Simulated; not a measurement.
A (100) slab of YGa2 (P6/mmm (No. 191)), 12 planes, outer planes Ga (top) and Y (bottom), with 12 atoms (Y4Ga8) in a surface cell of A = 17.358 Å², as cut from the bulk:

```yaml
crystal:
  lattice:
    - [4.11613, 0.00000, 0.00000]
    - [0.00000, 4.21715, 0.00000]
    - [0.00000, 0.00000, 28.39126]
  atoms:
    - { symbol: Y, position: [0.00000, 0.50000, 0.26417] }
    - { symbol: Ga, position: [0.50000, 0.00000, 0.30704] }
    - { symbol: Ga, position: [0.50000, 0.50000, 0.34992] }
    - { symbol: Y, position: [0.00000, 0.00000, 0.39280] }
    - { symbol: Ga, position: [0.50000, 0.50000, 0.43568] }
    - { symbol: Ga, position: [0.50000, 0.00000, 0.47856] }
    - { symbol: Y, position: [0.00000, 0.50000, 0.52144] }
    - { symbol: Ga, position: [0.50000, 0.00000, 0.56432] }
    - { symbol: Ga, position: [0.50000, 0.50000, 0.60720] }
    - { symbol: Y, position: [0.00000, 0.00000, 0.65008] }
    - { symbol: Ga, position: [0.50000, 0.50000, 0.69296] }
    - { symbol: Ga, position: [0.50000, 0.00000, 0.73583] }
```

All numbers below come from DFT PBE, scalar-relativistic, plane waves, PAW. Plane waves to 420 eV, a k mesh through Γ of 9×8×1 on the computed 12-atom cell and Gaussian smearing (0.10 eV); no spin polarisation. The cell repeats along c with a dipole correction in the vacuum.

Against the same 12 atoms in the bulk, the slab as cut lies 3.602 eV higher and the relaxed slab 3.105 eV higher.

(1) Work out the surface energy before and after relaxation.

(2) What is the ideal work of this cut, per area?

## Answers

(1) The slab has two faces, so γ = (E_slab − N·E_bulk)/(2A), the mean of both. As cut: 3.602/(2 × 17.358) = 0.1038 eV/Å², and 1 eV/Å² = 16.02 J/m², so γ = 1.66 J/m². Relaxed: 3.105/(2 × 17.358) = 0.0894 eV/Å² = 1.43 J/m². Relaxation recovers 14 % of the cost of cutting.

(2) Griffith's ideal work is 2γ: 3.32 J/m² if the new faces stay rigid, 2.87 J/m² if they relax. Other cuts parallel to this plane can cost less. One thickness was run, 12 planes, so γ can still shift with it.

Wall-clock times, where recorded: PBE cell relaxation (3 atoms), 25 s on one thread of Intel Xeon Platinum 8488C (Sapphire Rapids); PBE single point (2 runs, 3 to 12 atoms), 13 s to 1.7 min each on one thread (processor not recorded); PBE relaxation (12 atoms), 10 min on one thread (processor not recorded). Each time covers all that its run computed. Some hosts were shared, so the times are rough. The program was a development build.
